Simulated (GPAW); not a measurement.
Runs of GPAW 26.7.0 on InP. Symmetry: F-43m, No. 216, cubic system. Conventional cell: a = 5.861 Å, b = 5.861 Å, c = 5.861 Å, α = 90.00°, β = 90.00°, γ = 90.00°. In (site symmetry -43m) has 4 P at 2.54 Å as nearest neighbours. P (site symmetry -43m) is surrounded by 4 In at 2.54 Å. 

```tsv
task	level	potentials or basis	cell	smearing	optimizer	fmax	max steps	convergence	target pressure	gap on the mesh (eV)	pressure (GPa)	relaxed volume (Å³/atom)
single point	PBE	GPAW PAW data sets (gpaw-data 1.2.1), pw	as given	gaussian 0.03 eV	-	-	-	-	-	0.71	3.0	-
single point	PBE	GPAW PAW data sets (gpaw-data 1.2.1), pw	as given	gaussian 0.013 eV	-	-	-	-	-	0.71	3.0	-
relaxation of cell and atoms	PBE+D4	GPAW PAW data sets (gpaw-data 1.2.1), pw	relaxed	fermi-dirac 0.05 eV	BFGS	0.01 eV/Å	40	density=1e-05 forces=0.0001	-	0.65	0.0	25.45
single point	PBE	GPAW PAW data sets (gpaw-data 1.2.1), pw	as given	gaussian 0.026 eV	-	-	-	-	-	0.71	3.0	-
single point	PBE	GPAW PAW data sets (gpaw-data 1.2.1), pw	as given	gaussian 0.018 eV	-	-	-	-	-	0.71	3.0	-
relaxation of cell and atoms	RPBE+D3(BJ)	the program's PAW data sets (release 1.2.1) made for this functional, pw	relaxed to -2 GPa	fermi-dirac 0.05 eV	BFGS	0.02 eV/Å	40	density=1e-05 forces=0.0001	-2 GPa	(c)	-2.0	-
single point	PBE	GPAW PAW data sets (gpaw-data 1.2.1), pw	as given	gaussian 0.014 eV	-	-	-	-	-	0.71	3.0	-
relaxation of cell and atoms	revPBE+D3(BJ)	the program's PAW data sets (release 1.2.1) made for this functional, pw	relaxed to -2 GPa	fermi-dirac 0.05 eV	FIRE	0.01 eV/Å	100	density=1e-05 forces=0.0001	-2 GPa	(b)	-2.1	-
relaxation of cell and atoms	revPBE+D4	the program's PAW data sets (release 1.2.1) made for this functional, pw	relaxed	fermi-dirac 0.05 eV	FIRE	0.01 eV/Å	60	density=1e-05 forces=0.0001	-	(a)	-0.1	25.36
single point	PBE	GPAW PAW data sets (gpaw-data 1.2.1), pw	as given	gaussian 0.021 eV	-	-	-	-	-	0.71	3.0	-
single point	PBEsol	PAW data sets generated in the run's folder for this functional, pw	as given	gaussian 0.05 eV	-	-	-	-	-	0.61	0.4	-
single point	PBE	GPAW PAW data sets (gpaw-data 1.2.1), pw	as given	gaussian 0.029 eV	-	-	-	-	-	0.71	3.0	-
```

Alike in all rows: no spin polarisation; k mesh 8 × 8 × 8; cutoff (eV) 600.

Question: Fill in the values left out.

Answer: (a) 0.77; (b) 0.62; (c) 1.14.

Caveats: spin-orbit coupling is left out, which moves the levels of the heavy elements; the real-space grid changes only in steps as the cell moves (some runs).

A k mesh can miss the band edges, and the runs leave out spin-orbit coupling on In.

Wall-clock times with 2 atoms in the input: PBE single point (6 runs), 16 to 17 s each; PBEsol single point, 19 s; RPBE+D3(BJ) cell relaxation, 62 s; PBE+D4 cell relaxation, 84 s; revPBE+D3(BJ) cell relaxation, 2.4 min; revPBE+D4 cell relaxation, 3.8 min. They ran on one thread of Arm Neoverse V1. Each time covers all that its run computed. The hosts were shared with other jobs.
